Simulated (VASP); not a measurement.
# TiO (P-62m) in VASP: notebook, part 2 of 2

VASP 6.6.1. The steps go on from the part before.

## (7) Equation of state, PBE, 10.94 Å³/atom (volume scaled by 1.06)

File INCAR:

```
SYSTEM = TiO
ALGO     = Normal         ! electronic algorithm
EDIFF    = 1E-7           ! SCF threshold, eV
ENCUT    = 520            ! plane-wave cutoff, eV
GGA      = PE             ! functional
ISIF     = 2              ! what is computed and relaxed
ISMEAR   = -1             ! smearing method
LASPH    = .True.         ! aspherical terms in the spheres
LCHARG   = .False.        ! write CHGCAR
LREAL    = .False.        ! projectors in reciprocal space
LWAVE    = .False.        ! write WAVECAR
NBANDS   = 36             ! bands
NELM     = 100            ! most SCF steps
PREC     = Accurate       ! precision mode
SIGMA    = 0.05           ! smearing width, eV
```

File KPOINTS:

```
k-points
0
Gamma
  6 6 9
  0 0 0
```

File POSCAR:

```
TiO
1.0
    5.0869378645      0.0000000000      0.0000000000
   -2.5434689323      4.4054174182      0.0000000000
    0.0000000000      0.0000000000      2.9296672263
Ti O
3 3
Direct
    0.0000000000      0.0000000000      0.0000000000
    0.3333333333      0.6666666667      0.5000000000
    0.6666666667      0.3333333333      0.5000000000
    0.0000000000      0.3944407600      0.0000000000
    0.3944407600      0.0000000000      0.0000000000
    0.6055592400      0.6055592400      0.0000000000
```

Started as:

```
$ cat potpaw_PBE.64/Ti_sv/POTCAR potpaw_PBE.64/O/POTCAR > POTCAR
$ mpirun -np 1 vasp_std > vasp.out
```

It took 90 s on 1 thread of Intel Xeon Platinum 8488C (Sapphire Rapids), shared host; peak memory 0.22 GiB.

Results (log left out):

```yaml
Free_energy: -53.7264 eV
Pressure: -8.8 GPa
Largest_force: 0.172 eV/Å
Band_gap_on_the_k_mesh: none (metal or under the smearing width)
```

Caveat: semilocal functionals often make such compounds metallic where correlation or magnetic order opens a gap, which also shifts bond lengths.

## (8) Equation of state, PBE

Potentials or basis: VASP PAW PBE potentials, release 64 (Ti_sv, O).

This step only gathers the single runs of the series.

Results:

```yaml
Equilibrium_volume: 10.48 Å³/atom
Bulk_modulus_at_fixed_shape_and_positions: 218 GPa
Pressure_derivative_of_the_bulk_modulus: 4.3
```

Energy against volume, from the lowest point:
| volume (Å³/atom) | energy (meV/atom) |
| --- | --- |
| 9.704 | 44.92 |
| 9.910 | 23.28 |
| 10.117 | 9.06 |
| 10.323 | 1.52 |
| 10.529 | 0.00 |
| 10.736 | 3.87 |
| 10.942 | 12.61 |

Caveat: the cell was scaled at fixed shape and fractional positions, which overstates the stiffness of a crystal with free parameters, most of all of layers and chains.

## (9) Equation of state, PBEsol, 9.70 Å³/atom (volume scaled by 0.94)

File INCAR:

```
  ALGO = Normal
  EDIFF = 1E-7
  ENCUT = 520
  GGA = PS
  ISIF = 2
  ISMEAR = -1
  KPAR = 2
  LASPH = True
  LCHARG = False
  LREAL = False
  LWAVE = False
  NBANDS = 36
  NELM = 80
  PREC = Accurate
  SIGMA = 0.05
```

File KPOINTS:

```
k-points
0
Gamma
  6 6 9
```

POSCAR: that of step 7 with these lines changed.

```diff
@@ -2,5 +2,5 @@
 1.0
-    5.0869378645      0.0000000000      0.0000000000
-   -2.5434689323      4.4054174182      0.0000000000
-    0.0000000000      0.0000000000      2.9296672263
+    4.8872410766      0.0000000000      0.0000000000
+   -2.4436205383      4.2324749268      0.0000000000
+    0.0000000000      0.0000000000      2.8146579318
 Ti O
```

Potentials or basis: VASP PAW PBE potentials, release 64 (Ti_sv, O).

Started as:

```
$ cat potpaw_PBE.64/Ti_sv/POTCAR potpaw_PBE.64/O/POTCAR > POTCAR
$ mpirun -np 2 vasp_std > vasp.out
```

Run time: 34 s. Hardware: 2 MPI ranks of Intel Xeon Platinum 8259CL at 2.50GHz (Skylake/Cascade Lake), shared host; peak memory 0.2 GiB.

It converged, with:

```yaml
Free_energy: -56.7931 eV
Pressure: 10.5 GPa
Largest_force: 0.190 eV/Å
Band_gap_on_the_k_mesh: none (metal or under the smearing width)
```

Caveat: the PAW data sets were made with another functional, which shifts forces and pressure a little; semilocal functionals often make such compounds metallic where correlation or magnetic order opens a gap, which also shifts bond lengths.

## (10) Equation of state, PBEsol, 9.91 Å³/atom (volume scaled by 0.96)

INCAR is that of step 9.

KPOINTS is that of step 9.

POSCAR: that of step 9 with these lines changed.

```diff
@@ -2,5 +2,5 @@
 1.0
-    4.8872410766      0.0000000000      0.0000000000
-   -2.4436205383      4.2324749268      0.0000000000
-    0.0000000000      0.0000000000      2.8146579318
+    4.9216594013      0.0000000000      0.0000000000
+   -2.4608297006      4.2622820703      0.0000000000
+    0.0000000000      0.0000000000      2.8344801196
 Ti O
```

Started as:

```
$ cat potpaw_PBE.64/Ti_sv/POTCAR potpaw_PBE.64/O/POTCAR > POTCAR
$ mpirun -np 2 vasp_std > vasp.out
```

It took 40 s on 2 MPI ranks of Intel Xeon Platinum 8259CL at 2.50GHz (Skylake/Cascade Lake), shared host; peak memory 0.2 GiB.

Results (log left out):

```yaml
Free_energy: -56.8531 eV
Pressure: 4.7 GPa
Largest_force: 0.116 eV/Å
Band_gap_on_the_k_mesh: none (metal or under the smearing width)
```

Caveat: the PAW data sets were made with another functional, which shifts forces and pressure a little; semilocal functionals often make such compounds metallic where correlation or magnetic order opens a gap, which also shifts bond lengths.

## (11) Equation of state, PBEsol, 10.12 Å³/atom (volume scaled by 0.98)

INCAR is that of step 10.

KPOINTS is that of step 10.

POSCAR: that of step 10 with these lines changed.

```diff
@@ -2,5 +2,5 @@
 1.0
-    4.9216594013      0.0000000000      0.0000000000
-   -2.4608297006      4.2622820703      0.0000000000
-    0.0000000000      0.0000000000      2.8344801196
+    4.9556029525      0.0000000000      0.0000000000
+   -2.4778014763      4.2916780480      0.0000000000
+    0.0000000000      0.0000000000      2.8540288761
 Ti O
```

Started as:

```
$ cat potpaw_PBE.64/Ti_sv/POTCAR potpaw_PBE.64/O/POTCAR > POTCAR
$ mpirun -np 2 vasp_std > vasp.out
```

It took 40 s on 2 MPI ranks of Intel Xeon Platinum 8259CL at 2.50GHz (Skylake/Cascade Lake), shared host; peak memory 0.21 GiB.

It converged, with:

```yaml
Free_energy: -56.8709 eV
Pressure: -0.4 GPa
Largest_force: 0.047 eV/Å
Band_gap_on_the_k_mesh: none (metal or under the smearing width)
```

Caveat: the PAW data sets were made with another functional, which shifts forces and pressure a little; semilocal functionals often make such compounds metallic where correlation or magnetic order opens a gap, which also shifts bond lengths.

## (12) Equation of state, PBEsol, 10.53 Å³/atom (volume scaled by 1.02)

INCAR is that of step 11.

KPOINTS is that of step 11.

POSCAR: that of step 11 with these lines changed.

```diff
@@ -2,5 +2,5 @@
 1.0
-    4.9556029525      0.0000000000      0.0000000000
-   -2.4778014763      4.2916780480      0.0000000000
-    0.0000000000      0.0000000000      2.8540288761
+    5.0221290513      0.0000000000      0.0000000000
+   -2.5110645256      4.3492913395      0.0000000000
+    0.0000000000      0.0000000000      2.8923425604
 Ti O
```

Potentials or basis: VASP PAW PBE potentials, release 64 (Ti_sv, O).

Started as:

```
$ cat potpaw_PBE.64/Ti_sv/POTCAR potpaw_PBE.64/O/POTCAR > POTCAR
$ mpirun -np 2 vasp_std > vasp.out
```

Run time: 43 s. Hardware: 2 MPI ranks of Intel Xeon Platinum 8259CL at 2.50GHz (Skylake/Cascade Lake), shared host; peak memory 0.21 GiB.

The run converged. Its results:

```yaml
Free_energy: -56.7972 eV
Pressure: -9.2 GPa
Largest_force: 0.078 eV/Å
Band_gap_on_the_k_mesh: none (metal or under the smearing width)
```

Caveat: the PAW data sets were made with another functional, which shifts forces and pressure a little; semilocal functionals often make such compounds metallic where correlation or magnetic order opens a gap, which also shifts bond lengths.

## (13) Equation of state, PBEsol, 10.74 Å³/atom (volume scaled by 1.04)

INCAR is that of step 12.

KPOINTS is that of step 12.

POSCAR: that of step 12 with these lines changed.

```diff
@@ -2,5 +2,5 @@
 1.0
-    5.0221290513      0.0000000000      0.0000000000
-   -2.5110645256      4.3492913395      0.0000000000
-    0.0000000000      0.0000000000      2.8923425604
+    5.0547411927      0.0000000000      0.0000000000
+   -2.5273705963      4.3775342825      0.0000000000
+    0.0000000000      0.0000000000      2.9111245319
 Ti O
```

Started as:

```
$ cat potpaw_PBE.64/Ti_sv/POTCAR potpaw_PBE.64/O/POTCAR > POTCAR
$ mpirun -np 2 vasp_std > vasp.out
```

It took 43 s on 2 MPI ranks of Intel Xeon Platinum 8259CL at 2.50GHz (Skylake/Cascade Lake), shared host; peak memory 0.21 GiB.

It converged, with:

| Item | Value |
| --- | --- |
| Free energy | -56.7132 eV |
| Pressure | -12.9 GPa |
| Largest force | 0.134 eV/Å |
| Band gap on the k mesh | none (metal or under the smearing width) |

Caveat: the PAW data sets were made with another functional, which shifts forces and pressure a little; semilocal functionals often make such compounds metallic where correlation or magnetic order opens a gap, which also shifts bond lengths.

## (14) Equation of state, PBEsol, 10.94 Å³/atom (volume scaled by 1.06)

INCAR is that of step 13.

KPOINTS is that of step 13.

POSCAR: that of step 13 with these lines changed.

```diff
@@ -2,5 +2,5 @@
 1.0
-    5.0547411927      0.0000000000      0.0000000000
-   -2.5273705963      4.3775342825      0.0000000000
-    0.0000000000      0.0000000000      2.9111245319
+    5.0869378645      0.0000000000      0.0000000000
+   -2.5434689323      4.4054174182      0.0000000000
+    0.0000000000      0.0000000000      2.9296672263
 Ti O
```

Started as:

```
$ cat potpaw_PBE.64/Ti_sv/POTCAR potpaw_PBE.64/O/POTCAR > POTCAR
$ mpirun -np 2 vasp_std > vasp.out
```

It took 47 s on 2 MPI ranks of Intel Xeon Platinum 8259CL at 2.50GHz (Skylake/Cascade Lake), shared host; peak memory 0.21 GiB.

It converged, with:

```yaml
Free_energy: -56.6019 eV
Pressure: -16.2 GPa
Largest_force: 0.186 eV/Å
Band_gap_on_the_k_mesh: none (metal or under the smearing width)
```

Caveat: the PAW data sets were made with another functional, which shifts forces and pressure a little; semilocal functionals often make such compounds metallic where correlation or magnetic order opens a gap, which also shifts bond lengths.

## (15) Equation of state, PBEsol

Potentials or basis: VASP PAW PBE potentials, release 64 (Ti_sv, O).

No new run: the results of the series are fitted here.

Results:

* Equilibrium volume: 10.11 Å³/atom
* Bulk modulus at fixed shape and positions: 240 GPa
* Pressure derivative of the bulk modulus: 4.4

Energy against volume, from the lowest point:
| volume (Å³/atom) | energy (meV/atom) |
| --- | --- |
| 9.704 | 12.98 |
| 9.910 | 2.98 |
| 10.117 | 0.00 |
| 10.323 | 3.32 |
| 10.529 | 12.28 |
| 10.736 | 26.29 |
| 10.942 | 44.85 |

Caveat: the cell was scaled at fixed shape and fractional positions, which overstates the stiffness of a crystal with free parameters, most of all of layers and chains; the PAW data sets were made with another functional, which shifts forces and pressure a little.
